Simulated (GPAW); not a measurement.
# Au (Fm-3m) in GPAW: settings compared, part 2 of 2

GPAW 26.7.0. The steps go on from the part before.

### Step 4. Equation of state, PBEsol+D4

run.py

```python
import spglib
from ase import Atoms
from ase.calculators.mixing import SumCalculator
from ase.eos import EquationOfState
from ase.io import Trajectory, read
from ase.units import GPa
from dftd4.ase import DFTD4
from gpaw import GPAW, PW, setup_paths

setup_paths.insert(0, '.')

atoms = read('Au.cif')
cell, positions, numbers = spglib.find_primitive(
    (atoms.cell[:], atoms.get_scaled_positions(), atoms.numbers), symprec=1e-4)
atoms = Atoms(numbers, cell=cell, scaled_positions=positions, pbc=True)

traj = Trajectory('eos.traj', 'w')
volumes, energies = [], []
for x in [0.94, 0.96, 0.98, 1.0, 1.02, 1.04, 1.06]:
    a = atoms.copy()
    a.set_cell(atoms.cell * x**(1 / 3), scale_atoms=True)
    calc = GPAW(mode=PW(600),
                xc='PBEsol',
                kpts={'size': (11, 11, 11), 'gamma': True},
                occupations={'name': 'fermi-dirac', 'width': 0.05},
                nbands=14,
                convergence={'density': 1e-05, 'energy': 1e-05},
                maxiter=150,
                txt=f'eos-{x:.2f}.txt')
    a.calc = SumCalculator([calc, DFTD4(method='pbesol')])
    energies.append(a.get_potential_energy())
    volumes.append(a.get_volume())
    p = -a.get_stress()[:3].mean() / GPa
    calc.write(f'eos-{x:.2f}.gpw')
    traj.write(a)
    print(f'{x:.2f} {volumes[-1]:10.4f} A^3 {energies[-1]:14.6f} eV {p:9.3f} GPa', flush=True)

v0, e0, B = EquationOfState(volumes, energies, eos='birchmurnaghan').fit()
print(f'V0 = {v0:.4f} A^3, E0 = {e0:.6f} eV, B0 = {B / GPa:.2f} GPa')
```

Au.cif

```cif
data_Au
_cell_length_a 4.07000000
_cell_length_b 4.07000000
_cell_length_c 4.07000000
_cell_angle_alpha 90.00000000
_cell_angle_beta 90.00000000
_cell_angle_gamma 90.00000000
_space_group_name_H-M_alt 'Fm-3m'
_space_group_name_Hall '-F 4 2 3'
_space_group_IT_number 225
loop_
_space_group_symop_operation_xyz
'x,y,z'
'-x,-y,-z'
'-y,x,z'
'y,-x,-z'
'-x,-y,z'
'x,y,-z'
'y,-x,z'
'-y,x,-z'
'x,-y,-z'
'-x,y,z'
'-y,-x,-z'
'y,x,z'
'-x,y,-z'
'x,-y,z'
'y,x,-z'
'-y,-x,z'
'z,x,y'
'-z,-x,-y'
'z,-y,x'
'-z,y,-x'
'z,-x,-y'
'-z,x,y'
'z,y,-x'
'-z,-y,x'
'-z,x,-y'
'z,-x,y'
'-z,-y,-x'
'z,y,x'
'-z,-x,y'
'z,x,-y'
'-z,y,x'
'z,-y,-x'
'y,z,x'
'-y,-z,-x'
'x,z,-y'
'-x,-z,y'
'-y,z,-x'
'y,-z,x'
'-x,z,y'
'x,-z,-y'
'-y,-z,x'
'y,z,-x'
'-x,-z,-y'
'x,z,y'
'y,-z,-x'
'-y,z,x'
'x,-z,y'
'-x,z,-y'
'x,y+1/2,z+1/2'
'-x,-y+1/2,-z+1/2'
'-y,x+1/2,z+1/2'
[... 62 lines left out ...]
'-z+1/2,-x,-y+1/2'
'z+1/2,-y,x+1/2'
'-z+1/2,y,-x+1/2'
'z+1/2,-x,-y+1/2'
'-z+1/2,x,y+1/2'
'z+1/2,y,-x+1/2'
'-z+1/2,-y,x+1/2'
'-z+1/2,x,-y+1/2'
'z+1/2,-x,y+1/2'
'-z+1/2,-y,-x+1/2'
'z+1/2,y,x+1/2'
'-z+1/2,-x,y+1/2'
'z+1/2,x,-y+1/2'
'-z+1/2,y,x+1/2'
'z+1/2,-y,-x+1/2'
'y+1/2,z,x+1/2'
'-y+1/2,-z,-x+1/2'
'x+1/2,z,-y+1/2'
'-x+1/2,-z,y+1/2'
'-y+1/2,z,-x+1/2'
'y+1/2,-z,x+1/2'
'-x+1/2,z,y+1/2'
'x+1/2,-z,-y+1/2'
'-y+1/2,-z,x+1/2'
'y+1/2,z,-x+1/2'
'-x+1/2,-z,-y+1/2'
'x+1/2,z,y+1/2'
'y+1/2,-z,-x+1/2'
'-y+1/2,z,x+1/2'
'x+1/2,-z,y+1/2'
'-x+1/2,z,-y+1/2'
'x+1/2,y+1/2,z'
'-x+1/2,-y+1/2,-z'
'-y+1/2,x+1/2,z'
'y+1/2,-x+1/2,-z'
'-x+1/2,-y+1/2,z'
'x+1/2,y+1/2,-z'
'y+1/2,-x+1/2,z'
'-y+1/2,x+1/2,-z'
'x+1/2,-y+1/2,-z'
'-x+1/2,y+1/2,z'
'-y+1/2,-x+1/2,-z'
'y+1/2,x+1/2,z'
'-x+1/2,y+1/2,-z'
'x+1/2,-y+1/2,z'
'y+1/2,x+1/2,-z'
'-y+1/2,-x+1/2,z'
'z+1/2,x+1/2,y'
'-z+1/2,-x+1/2,-y'
'z+1/2,-y+1/2,x'
'-z+1/2,y+1/2,-x'
'z+1/2,-x+1/2,-y'
'-z+1/2,x+1/2,y'
'z+1/2,y+1/2,-x'
'-z+1/2,-y+1/2,x'
'-z+1/2,x+1/2,-y'
'z+1/2,-x+1/2,y'
'-z+1/2,-y+1/2,-x'
'z+1/2,y+1/2,x'
'-z+1/2,-x+1/2,y'
'z+1/2,x+1/2,-y'
'-z+1/2,y+1/2,x'
'z+1/2,-y+1/2,-x'
'y+1/2,z+1/2,x'
'-y+1/2,-z+1/2,-x'
'x+1/2,z+1/2,-y'
'-x+1/2,-z+1/2,y'
'-y+1/2,z+1/2,-x'
'y+1/2,-z+1/2,x'
'-x+1/2,z+1/2,y'
'x+1/2,-z+1/2,-y'
'-y+1/2,-z+1/2,x'
'y+1/2,z+1/2,-x'
'-x+1/2,-z+1/2,-y'
'x+1/2,z+1/2,y'
'y+1/2,-z+1/2,-x'
'-y+1/2,z+1/2,x'
'x+1/2,-z+1/2,y'
'-x+1/2,z+1/2,-y'
loop_
_atom_site_label
_atom_site_type_symbol
_atom_site_symmetry_multiplicity
_atom_site_Wyckoff_symbol
_atom_site_fract_x
_atom_site_fract_y
_atom_site_fract_z
_atom_site_occupancy
Au1 Au 4 a 0.0000000000 0.0000000000 0.0000000000 1
```

Potentials or basis: PAW data sets generated in the run's folder for this functional, pw.

Command:

```sh
$ gpaw-setup -f PBEsol Au
$ OMP_NUM_THREADS=1 python run.py
```

Log:

```text
__  _  _
 | _ |_)|_||  |
 |__||  | ||/\| - 26.7.0

Input parameters:
  mode=PW(ecut=600.0),
  convergence={'density': 1e-05, 'energy': 1e-05},
  kpts=MonkhorstPack(size=(11, 11, 11), gamma=True),
  maxiter=150,
  nbands=14,
  occupations=Occupations(name='fermi-dirac', width=0.05),
  xc=XC(name='PBEsol')

Diagonalizing LCAO Hamiltonian
Converting LCAO to pw mode

       Au

Atoms  # Å, Bohr magnetons
|   | symbol |        x |        y |        z |    initial magnetic moments |
|---|--------|----------|----------|----------|-----------------------------|
| 0 |     Au | 0.000000 | 0.000000 | 0.000000 | ( 0.0000,  0.0000,  0.0000) |

Unit cell  # Å
| periodic |        x |        y |        z |  lengths |    angles |
|----------|----------|----------|----------|----------|-----------|
|      yes | 0.000000 | 1.993458 | 1.993458 | 2.819175 | 60.000000 |
|      yes | 1.993458 | 0.000000 | 1.993458 | 2.819175 | 60.000000 |
|      yes | 1.993458 | 1.993458 | 0.000000 | 2.819175 | 60.000000 |

Number of symmetries: 48
Symmetry operations  # r_c * U_cc + t_c -> r_c
|    | kind |            matrix            |
|----|------|------------------------------|
|  0 |  σ   |  1, 0, 0,  1, 0,-1,  1,-1, 0 |
|  1 |  C2  |  1, 0, 0,  1,-1, 0,  1, 0,-1 |
|  2 |  E   |  1, 0, 0,  0, 1, 0,  0, 0, 1 |
|  3 |  σ   |  1, 0, 0,  0, 0, 1,  0, 1, 0 |
|  4 |  C4  |  1, 0,-1,  1, 0, 0,  1,-1, 0 |
|  5 |  S6  |  1, 0,-1,  1,-1, 0,  1, 0, 0 |
|  6 |  σ   |  1, 0,-1,  0, 1,-1,  0, 0,-1 |
|  7 |  C3  |  1, 0,-1,  0, 0,-1,  0, 1,-1 |
|  8 |  S6  |  1,-1, 0,  1, 0, 0,  1, 0,-1 |
|  9 |  C4  |  1,-1, 0,  1, 0,-1,  1, 0, 0 |
| 10 |  C3  |  1,-1, 0,  0,-1, 1,  0,-1, 0 |
| 11 |  σ   |  1,-1, 0,  0,-1, 0,  0,-1, 1 |
| 12 |  σ   |  0, 1, 0,  1, 0, 0,  0, 0, 1 |
| 13 |  C4  |  0, 1, 0,  0, 1,-1, -1, 1, 0 |
| 14 |  C3  |  0, 1, 0,  0, 0, 1,  1, 0, 0 |
| 15 |  S6  |  0, 1, 0, -1, 1, 0,  0, 1,-1 |
| 16 |  C2  |  0, 1,-1,  1, 0,-1,  0, 0,-1 |
| 17 |  σ   |  0, 1,-1,  0, 1, 0, -1, 1, 0 |
| 18 |  S4  |  0, 1,-1,  0, 0,-1,  1, 0,-1 |
| 19 |  C4  |  0, 1,-1, -1, 1, 0,  0, 1, 0 |
| 20 |  C3  |  0, 0, 1,  1, 0, 0,  0, 1, 0 |
| 21 |  σ   |  0, 0, 1,  0, 1, 0,  1, 0, 0 |
| 22 |  S6  |  0, 0, 1,  0,-1, 1, -1, 0, 1 |
| 23 |  C4  |  0, 0, 1, -1, 0, 1,  0,-1, 1 |
| 24 |  S4  |  0, 0,-1,  1, 0,-1,  0, 1,-1 |
| 25 |  C3  |  0, 0,-1,  0, 1,-1,  1, 0,-1 |
| 26 |  C2  |  0, 0,-1,  0,-1, 0, -1, 0, 0 |
| 27 |  S6  |  0, 0,-1, -1, 0, 0,  0,-1, 0 |
| 28 |  S4  |  0,-1, 1,  1,-1, 0,  0,-1, 0 |
| 29 |  C4  |  0,-1, 1,  0, 0, 1, -1, 0, 1 |
| 30 |  C2  |  0,-1, 1,  0,-1, 0,  1,-1, 0 |
| 31 |  σ   |  0,-1, 1, -1, 0, 1,  0, 0, 1 |
| 32 |  C3  |  0,-1, 0,  1,-1, 0,  0,-1, 1 |
| 33 |  S6  |  0,-1, 0,  0, 0,-1, -1, 0, 0 |
| 34 |  S4  |  0,-1, 0,  0,-1, 1,  1,-1, 0 |
| 35 |  C2  |  0,-1, 0, -1, 0, 0,  0, 0,-1 |
| 36 |  C2  | -1, 1, 0,  0, 1, 0,  0, 1,-1 |
| 37 |  S6  | -1, 1, 0,  0, 1,-1,  0, 1, 0 |
| 38 |  S4  | -1, 1, 0, -1, 0, 1, -1, 0, 0 |
| 39 |  C3  | -1, 1, 0, -1, 0, 0, -1, 0, 1 |
| 40 |  S6  | -1, 0, 1,  0, 0, 1,  0,-1, 1 |
| 41 |  C2  | -1, 0, 1,  0,-1, 1,  0, 0, 1 |
| 42 |  C3  | -1, 0, 1, -1, 1, 0, -1, 0, 0 |
| 43 |  S4  | -1, 0, 1, -1, 0, 0, -1, 1, 0 |
| 44 |  C2  | -1, 0, 0,  0, 0,-1,  0,-1, 0 |
| 45 |  i   | -1, 0, 0,  0,-1, 0,  0, 0,-1 |
| 46 |  σ   | -1, 0, 0, -1, 1, 0, -1, 0, 1 |
| 47 |  C2  | -1, 0, 0, -1, 0, 1, -1, 1, 0 |

BZ-sampling:
  Number of BZ points: 1331
  Number of IBZ points: 56

  Monkhorst-Pack size: [11, 11, 11]
  Monkhorst-Pack shift: [0, 0, 0]

K-points  # in reciprocal-cell coordinates
|     |                                coordinates |     weight |
|-----|--------------------------------------------|------------|
|   0 | (  0.00000000,   0.00000000,   0.00000000) | 0.00075131 |
|   1 | (  0.09090909,   0.09090909,   0.00000000) | 0.00450789 |
|   2 | (  0.09090909,   0.09090909,   0.09090909) | 0.00601052 |
|   3 | (  0.18181818,   0.09090909,   0.09090909) | 0.00901578 |
|   4 | (  0.18181818,   0.18181818,   0.00000000) | 0.00450789 |
|   5 | (  0.18181818,   0.18181818,   0.09090909) | 0.01803156 |
|   6 | (  0.18181818,   0.18181818,   0.18181818) | 0.00601052 |
|   7 | (  0.27272727,   0.18181818,   0.09090909) | 0.01803156 |
|   8 | (  0.27272727,   0.18181818,   0.18181818) | 0.01803156 |
|   9 | (  0.27272727,   0.27272727,   0.00000000) | 0.00450789 |
| ... |                                            |            |
|  55 | (  0.45454545,   0.45454545,   0.45454545) | 0.00601052 |

Plane wave coefficients: 538
Cutoff: 600.0 eV

Spin-components: 1 (collinear spins)
Bands:           14
Projectors:      6
Spin-degeneracy: 2
Datatype:        complex128

Parallelization:
  kpt:    1
  domain: 1
  band:   1

Density:
  Valence electrons: 11.0
  Components: 1
  Grid points: [16 16 16]
  Charge: 0.0  # |e|

Potential:
  Grid points: [16 16 16]

species:
  Au:
    name:    Gold
    Z:       79.0
    valence: 11
    core:    68
    charge:  0.0  # [|e|]
    compensation charges:
      type: gauss
      rc: 0.42  # [Å]
      lmax: 2
    cutoffs:
      filter: 2.33  # [Å]
      core: 2.81  # [Å]
    projectors
    | kind |    occ | energy [eV] | rcut [Å] |
    |------|--------|-------------|----------|
    |   6s |  1.000 |      -5.766 |    1.323 |
    |   6p |  0.000 |      -0.708 |    1.323 |
    |   5d | 10.000 |      -6.915 |    1.323 |
    |    s |        |      21.446 |    1.323 |
    |    p |        |      26.504 |    1.323 |
    |    d |        |      20.296 |    1.323 |

    Using partial waves for Au as LCAO basis

Reference energy: -516455.655722  # eV

eigensolver:
  PPCG
  Converge bands: occupied
  niter=2

density mixing:
  MSR1-Mixer
  Pratt-step length: 0.05
  Maximum mixing coefficient: 0.75
  Old densities: 10
  SVD Regularization: 0.005
  Good broyden scale: 1.0
  Trust region scale: 1.0
  Backstep threshold: 4.0
  History deletion threshold: 6.0
  Fourier metric: weight=20.0, sigma=0.015

occupation numbers:
  Fermi-Dirac:
    width: 0.0500  # eV

poisson solver:
  ecut: 4800.0  # eV

xc functional:
  name: PBEsol with 2 nearest neighbor stencil

convergence criteria:
- Maximum integral of absolute [dens]ity change: 1e-05 electrons / valence electron
- Maximum [total energy] change in last 3 cyles: 1e-05 eV / valence electron
- Maximum integral of absolute [eigenst]ate change: 4e-08 eV^2 / valence electron
maximum number of iterations: 150

SCF iterations
|iter     | |      energy | eigst |  dens |
|---------|-|-------------|-------|-------|
|iter:   1| |   -4.093566 | -0.35 |       |
|iter:   2| |   -4.028154 | -2.82 | -1.07 |
|iter:   3| |   -3.767023 | -2.21 | -1.12 |
|iter:   4| |   -3.763638 | -4.16 | -2.09 |
|iter:   5| |   -3.762427 | -4.11 | -2.37 |
|iter:   6| |   -3.762424 | -7.16 | -3.76 |
|iter:   7| |   -3.762423c| -7.33 | -4.07 |
|iter:   8| |   -3.762423c| -8.98c| -5.27c|

Converged in 8 steps
Energy contributions relative to reference atoms: (reference = -516455.655722)

Energy contributions:
  Kinetic:          -1.451864
  Coulomb:           1.084913
  Zero:              0.164132
  External:          0.000000
  Xc:               -3.558298
  Entropy:          -0.002612
  Spinorbit:         0.000000
  ----------------------------
  Free energy:      -3.763729
  Extrapolated:     -3.762423

dipole moment: (-13.673413, -13.673413, -13.673413)  # |e|*Ang

Fermi level: 11.038
Eigenvalues  # (at kpt = [0.000, 0.000, 0.000])
| band index |      eig [eV] | occ [0-2] |
|------------|---------------|-----------|
|          0 |         0.374 |     2.000 |
|          1 |         5.982 |     2.000 |
|          2 |         5.982 |     2.000 |
|          3 |         5.982 |     2.000 |
|          4 |         7.713 |     2.000 |
|          5 |         7.713 |     2.000 |
|          6 |        26.954 |     0.000 |
|          7 |        31.161 |     0.000 |
|          8 |        31.161 |     0.000 |
|          9 |        31.161 |     0.000 |
|         10 |        35.184 |     0.000 |
|         11 |        40.318 |     0.000 |
|         12 |        40.318 |     0.000 |
|         13 |        40.318 |     0.000 |

No gap
No difference between direct/indirect transitions

Stress tensor  # eV/Ang^3
|         x |         y |         z |
|-----------|-----------|-----------|
| -0.121051 | -0.000000 |  0.000000 |
| -0.000000 | -0.121051 |  0.000000 |
|  0.000000 |  0.000000 | -0.121051 |

# Writing to eos-0.94.gpw (mode='')
```

Results:

| Item | Value |
| --- | --- |
| Equilibrium volume | 16.96 Å³/atom |
| Bulk modulus | 187 GPa |
| Pressure derivative of the bulk modulus | 5.8 |

Energy against volume, from the lowest point:
| volume (Å³/atom) | energy (meV/atom) |
| --- | --- |
| 15.843 | 49.96 |
| 16.181 | 23.06 |
| 16.518 | 6.83 |
| 16.855 | 0.00 |
| 17.192 | 1.35 |
| 17.529 | 9.84 |
| 17.866 | 24.57 |

Caveat: with these Cu and Au data sets, volumes or pressures lay over 1.5 % or 2 GPa off other programs in two to four cells of ten. Spin-orbit coupling is left out, which matters for the levels of Au.

### Step 5. Equation of state, optB88-vdW

run.py

```python
from ase.eos import EquationOfState
from ase.io import Trajectory, read
from ase.units import GPa
from gpaw import GPAW, PW

atoms = read('Au.xyz')

traj = Trajectory('eos.traj', 'w')
volumes, energies = [], []
for x in [0.94, 0.96, 0.98, 1.0, 1.02, 1.04, 1.06]:
    a = atoms.copy()
    a.set_cell(atoms.cell * x**(1 / 3), scale_atoms=True)
    calc = GPAW(mode=PW(600),
                xc={'name': 'optB88-vdW', 'backend': 'libvdwxc'},
                kpts={'size': (11, 11, 11), 'gamma': True},
                occupations={'name': 'fermi-dirac', 'width': 0.05},
                nbands=14,
                convergence={'density': 1e-05, 'energy': 1e-05},
                maxiter=150,
                legacy_gpaw=True,
                txt=f'eos-{x:.2f}.txt')
    a.calc = calc
    energies.append(a.get_potential_energy(force_consistent=True))
    volumes.append(a.get_volume())
    calc.write(f'eos-{x:.2f}.gpw')
    traj.write(a)
    print(f'{x:.2f} {volumes[-1]:10.4f} A^3 {energies[-1]:14.6f} eV', flush=True)

v0, e0, B = EquationOfState(volumes, energies, eos='birchmurnaghan').fit()
print(f'V0 = {v0:.4f} A^3, E0 = {e0:.6f} eV, B0 = {B / GPa:.2f} GPa')
```

Au.xyz

```xyz
1
Lattice="0.0000000000 2.0350000000 2.0350000000 2.0350000000 0.0000000000 2.0350000000 2.0350000000 2.0350000000 0.0000000000" Properties=species:S:1:pos:R:3 pbc="T T T"
Au     0.0000000000      0.0000000000      0.0000000000
```

Potentials or basis: GPAW PAW data sets (gpaw-data 1.2.1), pw.

Command:

```sh
$ OMP_NUM_THREADS=1 python run.py
```

Results (log left out):

```
Equilibrium volume : 18.71 Å³/atom (rough: see the caveat)
Bulk modulus       : 129 GPa (rough)
```

Energy against volume, from the lowest point:
```tsv
volume (Å³/atom)	energy (meV/atom)
15.843	244.30
16.181	176.47
16.518	121.45
16.855	77.48
17.192	43.31
17.529	17.81
17.866	0.00
```

Caveat: with these Cu and Au data sets, volumes or pressures lay over 1.5 % or 2 GPa off other programs in two to four cells of ten; the minimum lies near or beyond the end of the volumes run; the PAW data sets were made with another functional, which shifts forces and pressure a little. The run has no spin-orbit coupling, so splittings on Au are missing.

### Step 6. Equation of state, mBEEF

run.py

```python
from ase.eos import EquationOfState
from ase.io import Trajectory
from ase.spacegroup import crystal
from ase.units import GPa
from gpaw import GPAW, PW

# Au 4a
atoms = crystal(['Au'],
                basis=[[0.0, 0.0, 0.0]],
                spacegroup=225, setting=1,  # Fm-3m
                cellpar=[4.07, 4.07, 4.07, 90.0, 90.0, 90.0],
                primitive_cell=True)

traj = Trajectory('eos.traj', 'w')
volumes, energies = [], []
for x in [0.94, 0.96, 0.98, 1.0, 1.02, 1.04, 1.06]:
    a = atoms.copy()
    a.set_cell(atoms.cell * x**(1 / 3), scale_atoms=True)
    calc = GPAW(mode=PW(600),
                xc='mBEEF',
                kpts={'size': (11, 11, 11), 'gamma': True},
                occupations={'name': 'fermi-dirac', 'width': 0.05},
                nbands=14,
                convergence={'density': 1e-05, 'energy': 1e-05},
                maxiter=150,
                txt=f'eos-{x:.2f}.txt')
    a.calc = calc
    energies.append(a.get_potential_energy(force_consistent=True))
    volumes.append(a.get_volume())
    p = -a.get_stress()[:3].mean() / GPa
    calc.write(f'eos-{x:.2f}.gpw')
    traj.write(a)
    print(f'{x:.2f} {volumes[-1]:10.4f} A^3 {energies[-1]:14.6f} eV {p:9.3f} GPa', flush=True)

v0, e0, B = EquationOfState(volumes, energies, eos='birchmurnaghan').fit()
print(f'V0 = {v0:.4f} A^3, E0 = {e0:.6f} eV, B0 = {B / GPa:.2f} GPa')
```

Potentials or basis: GPAW PAW data sets (gpaw-data 1.2.1), pw.

Command:

```sh
$ OMP_NUM_THREADS=1 python run.py
```

Results (log left out):

```yaml
Equilibrium_volume: "17.36 Å³/atom (rough: see the caveat)"
Bulk_modulus: 153 GPa (rough)
```

Energy against volume, from the lowest point:
```tsv
volume (Å³/atom)	energy (meV/atom)
15.843	78.16
16.181	44.51
16.518	21.19
16.855	6.73
17.192	0.00
17.529	0.01
17.866	5.89
```

Caveat: with these Cu and Au data sets, volumes or pressures lay over 1.5 % or 2 GPa off other programs in two to four cells of ten; the PAW data sets were made with another functional, which shifts forces and pressure a little. Spin-orbit coupling is left out, which matters for the levels of Au.

### Step 7. Comparison with measurements

Step 4. Measured bulk modulus of Au: 167 GPa (quoted in “Exploring toroidal anvil profiles for larger sample volumes above 4 Mbar”, 2024, pmc:11102561). This calculation gives 187 GPa (+12.1 %). The fit is for a static lattice scaled at fixed shape and fixed fractional positions.
